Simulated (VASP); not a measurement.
LaSi3Ir:

```
CELL_PARAMETERS angstrom
-2.13900 2.13900 4.91500
2.13900 -2.13900 4.91500
2.13900 2.13900 -4.91500
ATOMIC_POSITIONS crystal
Ir 0.65530 0.65530 0.00000
La 0.00000 0.00000 0.00000
Si 0.41120 0.41120 0.00000
Si 0.26150 0.76150 0.50000
Si 0.76150 0.26150 0.50000
```

| Quantity | Value |
| --- | --- |
| Program | VASP 6.6.1 |
| Task | relaxation of cell and atoms |
| Functional | RPBE |
| Potentials or basis | VASP PAW PBE potentials, release 64 (Ir, La, Si) |
| Cutoff | 600 eV |
| k mesh | 7 × 7 × 7 |
| Occupations | fermi-dirac, width 0.05 eV |
| Spin | no spin polarisation |

At the start: pressure 4.3 GPa; volume 17.99 Å³/atom.

Task: Where does the relaxation end?

Result: Over 12 steps the energy falls by 8.7 meV/atom and the volume is 18.53 Å³/atom (+3.0 %); space group I4mm (No. 107, to 0.05 Å).

Step by step:
| step | energy change (eV) | largest force (eV/Å) | pressure (GPa) | volume (Å³) |
| --- | --- | --- | --- | --- |
| 1 | 0.0000 | 0.4915 | 4.31 | 89.95 |
| 2 | 0.0179 | 0.3332 | -4.77 | 96.41 |
| 3 | -0.0420 | 0.1164 | -0.15 | 92.81 |
| 4 | -0.0420 | 0.1174 | -0.07 | 92.75 |
| 5 | -0.0430 | 0.0625 | 0.04 | 92.64 |
| 6 | -0.0431 | 0.0459 | 0.09 | 92.60 |
| 7 | -0.0434 | 0.0244 | -0.06 | 92.70 |
| 8 | -0.0434 | 0.0313 | -0.11 | 92.74 |
| 9 | -0.0435 | 0.0210 | 0.09 | 92.60 |
| 10 | -0.0435 | 0.0231 | 0.05 | 92.63 |
| 11 | -0.0435 | 0.0241 | 0.04 | 92.64 |
| 12 | -0.0435 | 0.0080 | 0.02 | 92.67 |

Final structure:
```
CELL_PARAMETERS angstrom
-2.15875 2.15875 4.97161
2.15875 -2.15875 4.97161
2.15875 2.15875 -4.97161
ATOMIC_POSITIONS crystal
Ir 0.65392 0.65392 0.00000
La 0.99825 0.99825 0.00000
Si 0.41192 0.41192 0.00000
Si 0.26271 0.76271 0.50000
Si 0.76271 0.26271 0.50000
```

Caveat: the PAW data sets were made with another functional, which shifts forces and pressure a little.

Time and hardware: the RPBE cell relaxation behind this (5 atoms in its input) took 24 min of wall time on one MPI rank of Intel Xeon Platinum 8375C (Ice Lake). The command was `mpirun -np 1 vasp_std > vasp.out`. The host was shared, so the time is rough.
